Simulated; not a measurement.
# HfTe2: lattice vibrations and screening

The task, for HfTe2: relax the cell, relax to small forces and stress, compute the phonons at Γ and, if it has a gap, its response to an electric field and read the electric field gradients at the nuclei.

Computed with an electronic-structure code (DFT PBEsol, scalar-relativistic, plane waves, PAW, unless a step's input says otherwise).

2 further runs of the same task are left out: 2 that didn't finish.

**Measured values to compare with.**

From a printed reference work, data compilation, for a bulk crystal of HfTe2: lattice constant a 3.951 Å; lattice constant c 6.659 Å.

The results are compared with them further down.

## 1. The system as given

Symmetry: P-3m1, No. 164, trigonal system. Conventional cell: a = 3.992 Å, b = 3.992 Å, c = 7.032 Å, α = 90.00°, β = 90.00°, γ = 120.00°. Hf (site symmetry -3m) has 6 Te at 2.89 Å as nearest neighbours. Te (site symmetry 3m) has 3 Hf at 2.89 Å as nearest neighbours.

Structure file:

```
Hf Te
1.0
     3.99240    0.00000    0.00000
    -1.99620    3.45752    0.00000
     0.00000    0.00000    7.03236
Hf Te
1 2
Direct
  0.00000 0.00000 0.00000
  0.33333 0.66667 0.24730
  0.66667 0.33333 0.75270
```

Source of the structure: the Materials Project (structure only).

## 2. A first look at the start

input.yaml reads:

```yaml
crystal:
  lattice:
    - [3.9924001523, 0.0, 0.0]
    - [-1.9962000762, 3.457519954, 0.0]
    - [0.0, 0.0, 7.03236271]
  atoms:
    - { symbol: Hf, position: [0.0, 0.0, 0.0] }
    - { symbol: Te, position: [0.33333333, 0.66666667, 0.24730065] }
    - { symbol: Te, position: [0.66666667, 0.33333333, 0.75269935] }
basis:
  ecutwfc: 420
kpoints:
  mp_grid: { grid: [6, 6, 4] }
hamiltonian:
  xc: pbesol
scf:
  occupations: { method: gaussian, width: 0.1 }
output:
  forces: true
  stress: true
  eigenvalues: true
```

On the command line:

```
> dft run input.yaml --threads 1 --pin off --max-ram 4096MiB --backend cpu --events-out ev --progress --plain --runs-dir out
```

Log, cut to the lines that bear on the results:

```text
[...]
SCF converged after 7 iterations
Free energy (F): -29403.400918 eV
[...]
E sigma→0 (E₀):  -29403.397819 eV
Entropy (-TS):   -0.006199 eV (-2.066 meV/atom)
Fermi energy:    10.067758 eV
[...]
--- Forces (eV/Å), atoms counted from 1 ---
  atom   1  Hf     0.00000000     0.00000000     0.00000000
  atom   2  Te    -0.00000000     0.00000000     0.01173162
  atom   3  Te     0.00000000    -0.00000000    -0.01173162
[...]
--- Stress (GPa, compression-positive) ---
       -2.644563      -0.000000      -0.000000
       -0.000000      -2.644563       0.000000
       -0.000000       0.000000      -0.921861
  P = ⅓ Tr σ = -2.0703 GPa (-20.703 kbar)
--- Band table (eV; the first three rows and the last of 24) ---
[...]
```

Wall time 4.1 s (1 thread of Arm Neoverse V2, shared host); peak memory 0.38 GiB.

Read-out: pressure -2.1 GPa, largest force 0.01 eV/Å, gap on this mesh none (metal). The gap decides the next run's mesh: 12×12×6 points.

[end of part 1 of 4]
